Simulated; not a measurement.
# A vibration from a frozen displacement in AgAu

Method: DFT LDA, scalar-relativistic, plane waves, PAW. Cutoff 420 eV, Γ-centred 18×18×10 k-points, Gaussian smearing of 0.15 eV. Spin–orbit coupling is left out, which matters for the heavy elements here. No spin polarisation. Energies are free energies at this smearing, counted from the undisturbed cell; pressure is positive in compression.

Reference structure (as given, not relaxed at this level; it stands at -9.6 GPa, and it needn't be the usual structure):

```
CELL_PARAMETERS angstrom
2.93517 0.00000 0.00000
-1.46758 2.54193 0.00000
0.00000 0.00000 4.69691
ATOMIC_POSITIONS crystal
Ag 0.00000 0.00000 0.50000
Au 0.66667 0.33333 0.00000
```

Every Au atom is moved by x along the Cartesian unit vector (0.000, 1.000, 0.000); the cell and all other atoms stay fixed. The cell's volume is 35.04 Å³; the moved atoms weigh 196.967 u together and the others 107.868 u.

```
  x (Å)  ΔE (meV/cell) total force on the moved atoms along the move (eV/Å) pressure (GPa)
-0.1000           3.77                                                0.0710         -9.4850
-0.0500           1.00                                                0.0388         -9.5498
 0.0000           0.00                                                0.0000         -9.5726
 0.0250           0.27                                               -0.0221         -9.5665
 0.0750           2.60                                               -0.0721         -9.5157
```

Task: What frequency belongs to this motion?

Result: The force constant is k = −dF/dx = 0.848 eV/Å², from the parabola through x = -0.0500, 0 and 0.0250. In every cell the moved atoms swing against the rest, so the mass is μ = m₁m₂/(m₁ + m₂) = 69.698 u, and ν̃ = 521.5 cm⁻¹ × √(|k|/μ) = 58 cm⁻¹, at this cell's pressure of -9.6 GPa. To first order in x, and within 1 %, the force on every atom lies along the move and, within each of the two groups, in proportion to the atom's mass, so this is itself a mode at the zone centre of this cell.

Task: How far does the harmonic law reach?

Result: At x = -0.100 Å, kx²/2 = 4.24 meV against the computed 3.77 meV (-11.1 %): the well softens in this direction at large amplitude.

In a metal these slopes depend on the k mesh and the smearing.

Time and hardware: 5 of the runs behind this (LDA single point; inputs of 2 atoms) took 15 to 39 s of wall time each (median 38 s), on one thread (processor not recorded). Launch command: `dft run input.yaml --threads 1 --pin off --max-ram 1228MiB --backend cpu --events-out ev --progress --plain --runs-dir out`. The program was a development build.
